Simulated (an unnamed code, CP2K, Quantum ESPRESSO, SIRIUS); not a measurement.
SnAs: energy against volume and a worked fit

```
Sn As
1.0
     4.01707    0.00000    0.00000
     2.00854    3.47889    0.00000
     2.00854    1.15963    3.27993
Sn As
1 1
Direct
  0.00000 0.00000 0.00000
  0.50000 0.50000 0.50000
```

The cell was scaled at fixed shape and fractions and run with CP2K, GTH_POTENTIALS Sn GTH-PADE-q4, As GTH-PADE-q5; TZVP-MOLOPT-PBE-GTH basis; LDA, k mesh 8 × 8 × 8 on the cell of 2 atoms, fermi-dirac occupations of 0.05 eV, no spin polarisation, no spin-orbit coupling. Energies are those that the program minimises, any entropy of the smearing included. For a metal such a mesh isn't converged to the digits shown.

| V (Å³/atom) | energy over the lowest row (meV/atom) |
| --- | --- |
| 21.5433 | 14.553 |
| 22.0017 | ? |
| 22.4600 | 0.153 |
| 22.9184 | 0.000 |
| 23.3768 | 3.866 |
| 23.8351 | 11.360 |
| 24.2935 | 22.138 |

Problem. Fit the third-order Birch-Murnaghan form, give V0, B0 and B′, and predict the energy left open.

Solution. With y = (V0/V)^(2/3), E = E0 + (9 V0 B0/16) [(y - 1)³ B′ + (y - 1)² (6 - 4y)]. Least squares through the rows shown give V0 = 22.7056 Å³/atom, E0 = -0.461 meV, B0 = 73.60 GPa (1 eV/Å³ = 160.218 GPa) and B′ = 4.37, with a largest miss of 0.010 meV. At V = 22.0017 the form with these constants gives 4.842 meV; the run gave 4.804 meV an atom. Other set-ups at this level, from all their volumes (Å³/atom, GPa): unnamed code, all-electron LAPW, scalar-relativistic: V0 22.812, B0 75.3; Quantum ESPRESSO, PseudoDojo 0.4.1 SR LDA standard: V0 22.819, B0 75.32; SIRIUS, all-electron FP-LAPW, apw+lo standard: V0 22.801, B0 73.67. Measured volume: 23.43 Å³/atom (arxiv:1910.07426), so the fit lies -3.1 % from it. The runs are for a static lattice.

Wall-clock times with 2 atoms in the input: LDA equation of state in the unnamed code, 59 s. They ran on one thread of various Arm Neoverse and Intel Xeon processors. The hosts were shared, so the times are rough. The unnamed code was a development build. The version of Quantum ESPRESSO was 7.5.
